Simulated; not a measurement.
Crystal: Th2TeN2.

```xyz
5
Lattice="-2.0469 2.0469 6.5070 2.0469 -2.0469 6.5070 2.0469 2.0469 -6.5070" Properties=species:S:1:pos:R:3 pbc="T T T"
Th    0.0000    0.0000    8.5372
Th    0.0000    0.0000    4.4768
Te    0.0000    0.0000    0.0000
N     0.0000    2.0469    3.2535
N     2.0469    0.0000    3.2535
```

Base run:

```yaml
Program: an electronic-structure code
Functional: PBE
Potentials_or_basis: built-in PAW
Cutoff: "420 eV (not typed: the program's choice for these potentials)"
k_mesh: 9 × 9 × 9
Occupations: fermi-dirac, width 0.05 eV
Spin: no spin polarisation
```

Its results: band gap on the k mesh 1.26 eV, direct; pressure -3.0 GPa; largest force 2.221 eV/Å.

**Question.** The run is repeated on the same cell with these changes: functional from PBE to LDA; potentials or basis from built-in PAW to built-in PAW earlier set; cutoff from 420 eV (not typed: the program's choice for these potentials) to 900 eV. What comes out?

**Answer.** Band gap on the k mesh 1.20 eV, direct; pressure -8.9 GPa; largest force 2.570 eV/Å.

Caveats: odd divisions of the mesh miss points on the zone boundary, where band edges often lie, so the gap on the mesh can be too wide; spin-orbit coupling is left out, which moves the levels of the heavy elements; forces of over 1 eV/Å show positions far from the minimum, so gaps and moduli don't describe the material at rest; the PAW data sets come from PBE, with cores solved anew for the run's functional, which leaves a small shift of forces and pressure (some runs).

A k mesh can miss the band edges.

Time and hardware: of two timed runs behind this (inputs of 5 atoms), the shorter took 15 s of wall time and the longer 58 s, on 2 threads of Arm Neoverse V1. For example: PBE single point, 15 s. Launch command: `dft run input.yaml --threads 2 --pin off --max-ram 5120MiB --backend cpu --events-out ev --progress --plain --runs-dir out`. The hosts were shared, and the program was a development build.
